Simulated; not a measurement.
Density of states of CdCu2GeSe4 (I-42m, a = 5.774 Å, b = 5.774 Å, c = 11.082 Å, α = 90.00°, β = 90.00°, γ = 90.00°), in states per eV and primitive cell, averaged over bins of 0.5 eV. Computed with DFT r2SCAN, scalar-relativistic, plane waves, PAW.

Plane waves to 500 eV, a k mesh through Γ of 10×10×10 on the computed 8-atom cell and Gaussian smearing (0.01 eV); no spin polarisation.

The cell is relaxed at this level. The states (both spins) are summed by tetrahedra on a 15×15×15 mesh at the self-consistent density. Energies are bin centres; the table starts no lower than −8 eV and ends at 6 eV, or lower where the solved bands end.

The gap is 0.16 eV at this level, with the zero inside it.

```csv
E − E_F (eV),total,Se 4p,Cu 3d,Ge 4p,Cu 4s,Cd 5s
-5.90,2.39,1.52,0.05,0.36,0.17,0.23
-5.40,6.22,4.07,0.28,0.71,0.60,0.37
-4.90,5.08,3.32,0.39,0.67,0.28,0.22
-4.40,5.89,3.95,0.71,0.64,0.23,0.16
-3.90,8.55,5.64,2.23,0.23,0.13,0.10
-3.40,9.33,5.48,3.42,0.12,0.01,0.02
-2.90,6.43,4.10,1.93,0.06,0.01,0.02
-2.40,0.72,0.14,0.53,0.00,0.00,0.01
-1.90,18.71,1.13,16.81,0.22,0.07,0.06
-1.40,9.47,1.92,6.84,0.17,0.05,0.05
-0.90,6.55,2.40,3.63,0.10,0.04,0.05
-0.40,4.58,2.14,2.20,0.05,0.01,0.01
0.10,0.10,0.05,0.04,0.00,0.00,0.00
0.60,0.23,0.10,0.02,0.00,0.01,0.02
1.10,2.19,1.13,0.13,0.03,0.06,0.07
1.60,1.58,0.88,0.12,0.02,0.02,0.01
2.10,1.07,0.21,0.02,0.27,0.01,0.28
2.60,4.29,0.92,0.06,1.16,0.15,0.82
3.10,4.49,0.90,0.06,1.65,0.38,0.32
3.60,3.80,0.91,0.04,1.25,0.25,0.37
4.10,3.11,0.64,0.03,0.64,0.36,0.15
4.60,3.78,0.60,0.02,0.37,0.63,0.11
5.10,5.55,0.58,0.03,0.29,0.60,0.04
5.60,6.02,0.61,0.03,0.35,0.55,0.04
```

The columns after the total are the main Löwdin projections on the occupied valence shells of the potentials; 3 others are left out. The rest of the total lies in those, in shells that are empty in the free atom, which aren't projected, and between the atoms.

A ferromagnetic start lost its moments in a first run, so spin was left out; other magnetic orders weren't tried.

Cost: 1 run of about 20 core-minutes, on Intel Xeon Platinum 8488C (Sapphire Rapids) (shared hosts).